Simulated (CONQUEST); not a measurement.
**TePb under changes of volume**

One of the cells (33.730 Å³/atom); the others are scaled copies at fixed shape and fractional positions:

```xyz
4
Lattice="4.5693 0.0000 0.0000 0.0000 4.5693 0.0000 0.0000 0.0000 6.4620" Properties=species:S:1:pos:R:3 pbc="T T T"
Pb    0.0000    0.0000    0.0000
Pb    2.2847    2.2847    3.2310
Te    0.0000    0.0000    3.2310
Te    2.2847    2.2847    0.0000
```

```yaml
Program: CONQUEST 1.3
Functional: PBE
Potentials_or_basis: PseudoDojo NC PBE, SZP, grid of 48 × 48 × 64 points
k_mesh: 6 × 6 × 4
Occupations: fermi-dirac, width 0.05 eV
Spin: no spin polarisation
```

| volume (Å³/atom) | energy over the lowest point (meV/atom) | pressure (GPa) | gap on the mesh (eV) |
| --- | --- | --- | --- |
| 31.706 | ? | ? | ? |
| 32.380 | 53.31 | 5.1 | 0.84 |
| 33.055 | 34.24 | 4.0 | 0.88 |
| 33.730 | 19.49 | 3.0 | 0.91 |
| 34.404 | 9.00 | 2.0 | 0.94 |
| 35.079 | 2.72 | 1.0 | 0.97 |
| 35.753 | 0.00 | 0.3 | 0.99 |

**Question.** What does the run at 31.706 Å³/atom give?

**Answer.** Energy over the lowest point 78.19 meV/atom; pressure 6.6 GPa; gap on the mesh 0.80 eV.

Worked out: A Birch-Murnaghan fit of order 3 (a polynomial in V^(-2/3)) to the other rows has its minimum at 35.90 Å³/atom, just outside them, with B0 = V·E''(V) = 45 GPa (rough, since the energies scatter). It gives 77.08 meV/atom at 31.706 Å³/atom, against the run's 78.19, and -dE/dV = 6.2 GPa, against 6.6. A straight line through the other rows of the gap, of slope 1.52 eV per unit of ln V, extrapolates to 0.81 eV, against the run's 0.80.

Energies are extrapolated to zero smearing.

Caveats: the atomic basis is small; spin-orbit coupling is left out, which as a rule narrows the gap of such compounds by several tenths of an eV; the basis of atomic orbitals isn't converged, which shifts pressures, moduli and gaps; the run breaks the cell's symmetry a little (some runs).

A mesh can miss the band edges.

Timing: 7 timed runs behind this (PBE equation of state) took 32 to 35 s of wall time each (median 34 s), on one thread of Intel Xeon Platinum 8375C (Ice Lake). Launch command: `Conquest`. The hosts were shared, so the times are rough.
